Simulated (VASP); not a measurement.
# In2Te3 (R-3m) in VASP: single point with PBE

Aim: the single point of In2Te3 with PBE.

Program: VASP 6.6.1. These are calculated values, not measurements. Logs are shortened: lines on timing, memory, paths and dates and some standing lists are left out, and cuts for length are marked.

## (1) The crystal as given

The structure is trigonal, space group R-3m (No. 166). Conventional cell: a = 4.342 Å, b = 4.342 Å, c = 29.324 Å, α = 90.00°, β = 90.00°, γ = 120.00°. In (site symmetry 3m) is surrounded by 6 Te at 2.93 to 3.19 Å. Around Te (site symmetry 3m) lie 3 In at 2.93 Å. Te (site symmetry -3m) is surrounded by 6 In at 3.19 Å.

Measurements of this composition are mostly on another form, of space group No. 44.

## (2) Single point, PBE

Contents of INCAR:

```
PREC = Accurate
ENCUT = 520
EDIFF = 1E-6
ISMEAR = 0
SIGMA = 0.1
LREAL = F
LASPH = T
NELM = 100
ALGO = Fast
ISIF = 2
LWAVE = F
LCHARG = F
GGA = PE
NBANDS = 30
```

Contents of KPOINTS:

```
Automatic mesh
0
Gamma
  9 9 9
```

Contents of POSCAR:

```
In2Te3
1.0
    2.1711328829      1.2535041544      9.7746437661
   -2.1711328829      1.2535041544      9.7746437661
    0.0000000000     -2.5070083088      9.7746437661
In Te
2 3
Direct
    0.5996353935      0.5996353935      0.5996353935
    0.4003646065      0.4003646065      0.4003646065
    0.2148728647      0.2148728647      0.2148728647
    0.7851271353      0.7851271353      0.7851271353
    0.0000000000      0.0000000000      0.0000000000
```

Potentials or basis: VASP PAW PBE potentials, release 64 (In_d, Te).

Started as:

```console
> cat potpaw_PBE.64/In_d/POTCAR potpaw_PBE.64/Te/POTCAR > POTCAR
> mpirun -np 1 vasp_std > vasp.out
```

OUTCAR:

```text
PREC = Accurate
   ENCUT = 520
   EDIFF = 1E-6
   ISMEAR = 0
   LREAL = F
   LASPH = T
   NELM = 100
   ISIF = 2
   GGA = PE

 ion  position               nearest neighbor table
   1  0.600  0.600  0.600-   3 2.93   3 2.93   3 2.93   5 3.19   5 3.19   5 3.19
   2  0.400  0.400  0.400-   4 2.93   4 2.93   4 2.93   5 3.19   5 3.19   5 3.19
   3  0.215  0.215  0.215-   1 2.93   1 2.93   1 2.93
   4  0.785  0.785  0.785-   2 2.93   2 2.93   2 2.93
   5  0.000  0.000  0.000-   1 3.19   1 3.19   2 3.19   2 3.19   1 3.19   2 3.19

  LATTYP: Found a trigonal (rhomboedric) cell.
 ALAT       =    10.0910233086
 COS(alpha) =     0.9074167575

  Lattice vectors:

 A1 = (   2.1711328829,   1.2535041544,   9.7746437661)
 A2 = (  -2.1711328829,   1.2535041544,   9.7746437661)
 A3 = (   0.0000000000,  -2.5070083088,   9.7746437661)

Analysis of symmetry for initial positions (statically):
=====================================================================
 Subroutine PRICEL returns:
 Original cell was already a primitive cell.

 Routine SETGRP: Setting up the symmetry group for a
 trigonal (rhombohedral) supercell.

 Subroutine GETGRP returns: Found 12 space group operations
 (whereof 12 operations were pure point group operations)
 out of a pool of 12 trial point group operations.

The static configuration has the point symmetry D_3d.

Analysis of symmetry for dynamics (positions and initial velocities):
=====================================================================
 Subroutine PRICEL returns:
 Original cell was already a primitive cell.

 Routine SETGRP: Setting up the symmetry group for a
 trigonal (rhombohedral) supercell.

 Subroutine GETGRP returns: Found 12 space group operations
 (whereof 12 operations were pure point group operations)
 out of a pool of 12 trial point group operations.

The dynamic configuration has the point symmetry D_3d.

 Subroutine INISYM returns: Found 12 space group operations
 (whereof 12 operations are pure point group operations),
 and found     1 'primitive' translations

----------------------------------------------------------------------------------------

                                     Primitive cell

  volume of cell :     159.6116

  direct lattice vectors                    reciprocal lattice vectors
     2.171132883  1.253504154  9.774643766     0.230294518  0.132960602  0.034101840
    -2.171132883  1.253504154  9.774643766    -0.230294518  0.132960602  0.034101840
     0.000000000 -2.507008309  9.774643766     0.000000000 -0.265921204  0.034101840

  length of vectors
    10.091023309 10.091023309 10.091023309     0.268098903  0.268098903  0.268098903

  position of ions in fractional coordinates (direct lattice)
     0.599635394  0.599635394  0.599635394
     0.400364606  0.400364606  0.400364606
     0.214872865  0.214872865  0.214872865
     0.785127135  0.785127135  0.785127135
     0.000000000  0.000000000  0.000000000

  ion indices of the primitive-cell ions
   primitive index   ion index
                 1           1
                 2           2
                 3           3
                 4           4
                 5           5

----------------------------------------------------------------------------------------

 KPOINTS: Automatic mesh

Automatic generation of k-mesh.
 Grid dimensions read from file:
 generate k-points for:    9    9    9

 Generating k-lattice:

  Cartesian coordinates                     Fractional coordinates (reciprocal lattice)
     0.025588280  0.014773400  0.003789093     0.111111111  0.000000000  0.000000000
    -0.025588280  0.014773400  0.003789093     0.000000000  0.111111111  0.000000000
     0.000000000 -0.029546800  0.003789093     0.000000000  0.000000000  0.111111111

  Length of vectors
     0.029788767  0.029788767  0.029788767

  Shift w.r.t. Gamma in fractional coordinates (k-lattice)
     0.000000000  0.000000000  0.000000000

 Subroutine IBZKPT returns following result:
 ===========================================

 Found     85 irreducible k-points:

 Following reciprocal coordinates:
            Coordinates               Weight
  0.000000  0.000000  0.000000      1.000000
  0.111111  0.000000  0.000000      6.000000
  0.222222  0.000000  0.000000      6.000000
  0.333333  0.000000  0.000000      6.000000
  0.444444  0.000000  0.000000      6.000000
  0.111111  0.111111  0.000000      6.000000
[... 16 lines left out ...]
 -0.333333  0.333333  0.000000      6.000000
  0.444444  0.444444  0.000000      6.000000
 [... further k-points ...]
   k-points           NKPTS =     85   k-points in BZ     NKDIM =     85   number of bands    NBANDS=     30
   number of dos      NEDOS =    301   number of ions     NIONS =      5
   total plane-waves  NPLWV = 512000
   dimension x,y,z NGX =    80 NGY =   80 NGZ =   80
   dimension x,y,z NGXF=   160 NGYF=  160 NGZF=  160
   ions per type =               2   3
   NGX,Y,Z   is equivalent  to a cutoff of  13.18, 13.18, 13.18 a.u.
   NGXF,Y,Z  is equivalent  to a cutoff of  26.36, 26.36, 26.36 a.u.
 SYSTEM =  unknown system
   PREC   = accura    normal or accurate (medium, high low for compatibility)
   ISTART =      0    job   : 0-new  1-cont  2-samecut
   ICHARG =      2    charge: 1-file 2-atom 10-const
   ISPIN  =      1    spin polarized calculation?
   LNONCOLLINEAR =      F non collinear calculations
   LSORBIT =      F    spin-orbit coupling
   LASPH  =      T    aspherical Exc in radial PAW
   ENCUT  =  520.0 eV  38.22 Ry    6.18 a.u.  18.76 18.76 18.76*2*pi/ulx,y,z
   NELM   =    100;   NELMIN=  2; NELMDL= -5     # of ELM steps
   EDIFF  = 0.1E-05   stopping-criterion for ELM
   LREAL  =      F    real-space projection
   EDIFFG = 0.1E-04   stopping-criterion for IOM
   NSW    =      0    number of steps for IOM
   IBRION =     -1    ionic relax: 0-MD 1-quasi-New 2-CG
   NFREE  =      0    steps in history (QN), initial steepest desc. (CG)
   ISIF   =      2    stress and relaxation
   ISYM   =      2    0-nonsym 1-usesym 2-fastsym
   POTIM  = 0.5000    time-step for ionic-motion
   TEBEG  =    0.0;   TEEND  =   0.0 temperature during run
   PSTRESS=    0.0 pullay stress
   NELECT =      44.0000    total number of electrons
   NUPDOWN=      -1.0000    fix difference up-down
   EMIN   =  10.00;   EMAX   =-10.00  energy-range for DOS
   EFERMI =   0.00;   METHOD = LEGACY
   ISMEAR =     0;   SIGMA  =   0.10  broadening in eV -4-tet -1-fermi 0-gaus
   EFERMI_NEDOS =   21; number of points for ismear=-14 and -15
   IALGO  =     68    algorithm
   IMIX   =      4    mixing-type and parameters
     AMIX     =   0.40;   BMIX     =  1.00
     AMIX_MAG =   1.60;   BMIX_MAG =  1.00
  volume/ion in A,a.u.               =      31.92       215.42
  Fermi-wavevector in a.u.,A,eV,Ry     =   1.065461  2.013430 15.445434  1.135207
  Thomas-Fermi vector in A             =   2.201013
   LORBIT       =      0    0 simple, 1 ext, 2 COOP (PROOUT), +10 PAW based schemes
   GGA     = PE    functional components
   LHFCALC =     F    Hartree Fock is set to
   AEXX    =    0.0000 exact exchange contribution
   IVDW    =     0    specifies the selected vdW correction
   LEPSILON=     F    determine dielectric tensor
   LRPA    =     F    only Hartree local field effects (RPA)
 non-spin polarized calculation
 RMM-DIIS sequential band-by-band and
 Gauss-broadening in eV      SIGMA  =   0.10
  energy-cutoff  :      520.00
  volume of cell :      159.61
 maximum number of plane-waves:      4322
 NGX is ok and might be reduce to    80
   NGX = 37   NGY = 37   NGZ = 37

 number of electron      43.9999998 magnetization

 Free energy of the ion-electron system (eV)
  ---------------------------------------------------
  ext. energy  EPLUGINS =         0.00000000
  ---------------------------------------------------
  free energy    TOTEN  =       -15.78017293 eV

  energy without entropy =      -15.77286663  energy(sigma->0) =      -15.77651978

 E-fermi :   5.5746     XC(G=0):  -9.2513

 val. band max:        5.5645823685   @ k =   0.0000   0.0000   0.0000
 cond. band min:       5.6040967605   @ k =   0.1111   0.1111   0.0000
 fundamental gap:      0.0395143920
 Fermi energy:         5.5745799646

 k-point     1 :       0.0000    0.0000    0.0000
  band No.  band energies     occupation
      1      -8.8652      2.00000
      2      -8.8652      2.00000
      3      -8.8580      2.00000
      4      -8.8580      2.00000
      5      -8.8309      2.00000
      6      -8.8286      2.00000
[... 22 lines left out ...]
     29      10.2725      0.00000
     30      10.2725      0.00000

 k-point     2 :       0.1111    0.0000    0.0000
  band No.  band energies     occupation
      1      -8.8806      2.00000
      2      -8.8687      2.00000
      3      -8.8634      2.00000
      4      -8.8561      2.00000
      5      -8.8268      2.00000
      6      -8.8250      2.00000
[... 22 lines left out ...]
     29      10.2617      0.00000
     30      10.5241      0.00000

 k-point     3 :       0.2222    0.0000    0.0000
  band No.  band energies     occupation
      1      -8.9167      2.00000
      2      -8.8941      2.00000
      3      -8.8602      2.00000
      4      -8.8521      2.00000
      5      -8.8213      2.00000
      6      -8.8178      2.00000
[... 22 lines left out ...]
     29      10.4171      0.00000
     30      10.5073      0.00000

 k-point     4 :       0.3333    0.0000    0.0000
  band No.  band energies     occupation
      1      -8.9554      2.00000
      2      -8.9217      2.00000
      3      -8.8589      2.00000
      4      -8.8488      2.00000
      5      -8.8219      2.00000
      6      -8.8130      2.00000
[... 616 lines left out ...]
     29      11.4988      0.00000
     30      12.0021      0.00000

 k-point    23 :      -0.3333    0.3333    0.0000
  band No.  band energies     occupation
      1      -8.9370      2.00000
      2      -8.9370      2.00000
      3      -8.9140      2.00000
      4      -8.8626      2.00000
      5      -8.8046      2.00000
      6      -8.8042      2.00000
[... 22 lines left out ...]
     29      11.6543      0.00000
     30      11.8769      0.00000

 k-point    24 :       0.4444    0.4444    0.0000
  band No.  band energies     occupation
      1      -8.9764      2.00000
      2      -8.9425      2.00000
      3      -8.8594      2.00000
      4      -8.8470      2.00000
      5      -8.8239      2.00000
      6      -8.8143      2.00000
[... 22 lines left out ...]
     29      10.7624      0.00000
     30      11.0525      0.00000

 [... further k-points ...]

------------------------ aborting loop because EDIFF is reached ----------------------------------------

  FORCE on cell =-STRESS in cart. coord.  units (eV):
  Direction    XX          YY          ZZ          XY          YZ          ZX
  --------------------------------------------------------------------------------------
  -------------------------------------------------------------------------------------
  Total        0.0021962      0.0021962     -0.0012899      0.0000000      0.0000000      0.0000000
  in kB        0.0220457      0.0220457     -0.0129483      0.0000000      0.0000000      0.0000000
  external PRESSURE =       0.0103811 kB  Pullay stress =       0.0000000 kB

 VOLUME and BASIS-vectors are now :
 -----------------------------------------------------------------------------
  energy-cutoff  :      520.00
  volume of cell :      159.61
      direct lattice vectors                 reciprocal lattice vectors
     2.171132883  1.253504154  9.774643766     0.230294518  0.132960602  0.034101840
    -2.171132883  1.253504154  9.774643766    -0.230294518  0.132960602  0.034101840
     0.000000000 -2.507008309  9.774643766     0.000000000 -0.265921204  0.034101840

 POSITION                                       TOTAL-FORCE (eV/Angst)
 -----------------------------------------------------------------------------------
      0.00000      0.00000     17.58367         0.000000     -0.000000      0.004722
      0.00000      0.00000     11.74026         0.000000      0.000000     -0.004722
      0.00000      0.00000      6.30092         0.000000      0.000000     -0.009337
      0.00000      0.00000     23.02301         0.000000      0.000000      0.009337
      0.00000      0.00000      0.00000         0.000000      0.000000      0.000000
 -----------------------------------------------------------------------------------
    total drift:                               -0.000000     -0.000000      0.000000

  FREE ENERGIE OF THE ION-ELECTRON SYSTEM (eV)
  ---------------------------------------------------
  free  energy   TOTEN  =       -15.7801729335 eV

  energy  without entropy=      -15.7728666264  energy(sigma->0) =      -15.77651978
```

Wall time 58 min (1 thread of Intel Xeon Platinum 8488C (Sapphire Rapids), shared host); peak memory 1.1 GiB.

Results:

* Free energy: -15.7802 eV
* Pressure: 0.0 GPa
* Largest force: 0.009 eV/Å
* Band gap on the k mesh: none (metal or under the smearing width)

Forces on the atoms (eV/Å):
```
In   0.000  0.000  0.005
In   0.000  0.000 -0.005
Te   0.000  0.000 -0.009
Te   0.000  0.000  0.009
Te   0.000  0.000  0.000
```
